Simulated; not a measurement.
# Ti₃Al: a jump of Sc

Computed with an electronic-structure code, DFT PBE, scalar-relativistic, plane waves, PAW. (420 eV cutoff, 5×5×5 k-mesh, Gaussian smearing of 0.10 eV, no spin polarisation)

Host crystal, relaxed:

```xyz
8
Lattice="5.7553 0.0000 0.0000 -2.8777 4.9843 0.0000 0.0000 0.0000 4.6541" Properties=species:S:1:pos:R:3 pbc="T T T"
Ti    4.2896    0.8463    1.1635
Ti    1.4119    4.1380    3.4906
Ti    2.8777    3.2917    1.1635
Ti   -1.4119    4.1380    3.4906
Ti    1.4658    0.8463    1.1635
Ti    0.0000    1.6925    3.4906
Al    0.0000    3.3228    1.1635
Al    2.8777    1.6614    3.4906
```

In a supercell of 16 host sites, Sc trades places with a neighbouring Ti vacancy, moving 2.32 Å between the relaxed ends. Climbing-image nudged elastic band at fixed cell with images 0 (start) to 4 (end), the path measured over all atoms, converged to 0.05 eV/Å; the order of the saddle wasn't checked, and the small cell leaves errors of about a tenth of an eV.

Supercell rows in host cell vectors: -1 -1 0; 0 -1 -1; 0 -1 1. Sc was set at (0.830, 0.170, 0.250) of the host cell.

At the relaxed start Sc has 2 Al at 2.83 Å, 1 Ti at 2.85 Å, 1 Al at 2.85 Å, 2 Ti at 2.89 Å, 1 Al at 2.92 Å, 1 Ti at 3.05 Å, 2 Ti at 3.11 Å, 1 Ti at 3.13 Å.

What barrier does the band give, and what surrounds the atom at the top?

0.36 eV at image 2, where Sc has 2 Al at 2.68 Å, 1 Al at 2.76 Å, 1 Ti at 2.98 Å, 2 Ti at 3.16 Å. The end lies 0.06 eV from the start.

Cost: 1 run of about 49 core-minutes, on Arm Neoverse V2 (shared hosts).